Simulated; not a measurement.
## BeTe: from supercell energies to defect levels (Sr on the Be site)

These are results of an electronic-structure code, DFT PBEsol, scalar-relativistic, plane waves, PAW, not measurements. Settings: 420 eV cutoff, 2×2×2 k-mesh, shifted by half a step, Gaussian smearing of 0.01 eV, collinear spin in charge +1, -1 alone.

Host crystal, relaxed:

```
CELL_PARAMETERS angstrom
0.00000 2.80296 2.80296
2.80296 0.00000 2.80296
2.80296 2.80296 0.00000
ATOMIC_POSITIONS crystal
Be 0.00000 0.00000 0.00000
Te 0.75000 0.75000 0.75000
```

The Sr on the Be site was set at (0.000, 0.000, 0.000) of the host cell, in a supercell of 32 sites (705 Å³), relaxed at fixed cell in each charge q. In charges +1, 0, -1 some atom moved by up to 0.5 Å, so the relaxed defect can differ in kind from the start: near the site, 4 Te at 2.43 Å became 4 Te at 2.98 Å (charge +1); 4 Te at 2.94 Å (charge 0); 4 Te at 2.95 Å (charge -1). The host's Kohn–Sham gap is 1.84 eV and its static dielectric constant 8.6 (mean). For each charge: the supercell's free energy over the neutral one with q electrons exchanged at the valence band top, F(q) − F(0) + qE_v; the image-charge term; and the term that aligns the potential far from the defect with the host's.

Spin-orbit coupling is left out, which matters for the bands and energies of heavy elements.

| q | F(q) − F(0) + qE_v (eV) | image charge (eV) | alignment (eV) |
| --- | --- | --- | --- |
| +1 | -0.209 | 0.273 | 0.700 |
| 0 | 0.000 | 0.000 | 0.000 |
| -1 | 2.415 | 0.273 | -0.861 |

Q: Add the terms and find the levels between neighbouring charges, ε(q/q′) = [A(q′) − A(q)]/(q − q′), with and without the two corrections.

A: A(q): 0.764 eV for +1, 0.000 eV for 0, 1.827 eV for -1.
| level | corrected (eV over E_v) | uncorrected (eV) |
| --- | --- | --- |
| (+1/0) | -0.76 | 0.21 |
| (0/-1) | 1.83 | 2.42 |

As a check, a point charge in a simple cubic cell of this volume has q²αe²/(2εL) = 0.268 q² eV (e² = 14.40 eV Å, α = 2.837, L = 8.90 Å); the shape of the real cell can change it somewhat. The term grows as q², so it pushes donor levels down and acceptor levels up. The program doubts the alignment for q = +1, -1, so levels beside it are uncertain by about that term.

Q: Which of these charges is lowest with the Fermi level at the valence band top, at mid-gap and at the conduction band bottom?

A: The line A(q) + qE_F that lies lowest gives the charge: 0 at E_F = 0.00 eV, 0 at E_F = 0.92 eV, -1 at E_F = 1.84 eV. (+1/0) falls outside this Kohn–Sham gap, so the change of charge isn't reached within it; the real gap is usually wider and may hold a localised level, while a level that comes from a carrier in the host's bands only marks the band edge and moves with it. In charge +1, -1 the cell has partly filled levels, from a carrier spread over the host's bands, a defect level that the small cell broadens into a band, or a degenerate defect level that the symmetric start can't split, so the levels beside it are doubtful. In charge +1 the extra carrier may sit in the host's bands, sampled away from their edge; a term of -0.76 eV would put the level beside it at that edge (it also undoes corrections that don't apply to a spread carrier) and isn't included above. Without the alignment that the program doubts, the level (0/-1) would lie at 2.69 eV, outside the gap, so these runs don't decide whether the defect changes charge there. Charges beyond those computed could lie lower near the band edges.

Q: The neutral defect forms at 0.41 eV with atoms taken from and returned to the elements. What are the formation energies at those three Fermi levels, and what share of sites would hold the defect at 1200 K with E_F at mid-gap, if the host still stood at that temperature?

A: E_f = E_f(0) + A(q) + qE_F = 0.41, 0.41, 0.40 eV. In the dilute limit the share is exp(−E_f/k_BT) = exp(−0.408/0.1034) = 0.019, leaving out degeneracy and vibrational entropy. Both elements stand at their elemental potentials, a limit that the host or competing compounds often put out of reach. The small cell and the narrow Kohn–Sham gap leave errors of tenths of an eV or more, which change the share by orders of magnitude.

Timing: 7 of the runs behind this needed 3.1 to 24 s of wall time each (median 16 s), on 1 to 4 threads of AMD EPYC 9R45 (Zen 5) or Arm Neoverse V1 (where recorded). For example: PBEsol single point, 16 s on 4 threads; PBEsol relaxation (3 runs), 18 to 24 s each on 4 threads. Launch command of the longest: `dft run input.yaml --threads 4 --pin off --max-ram 6144MiB --backend cpu --events-out ev --progress --plain --runs-dir out`. This isn't a like-for-like benchmark. Some machines were shared, and the program was a development build.
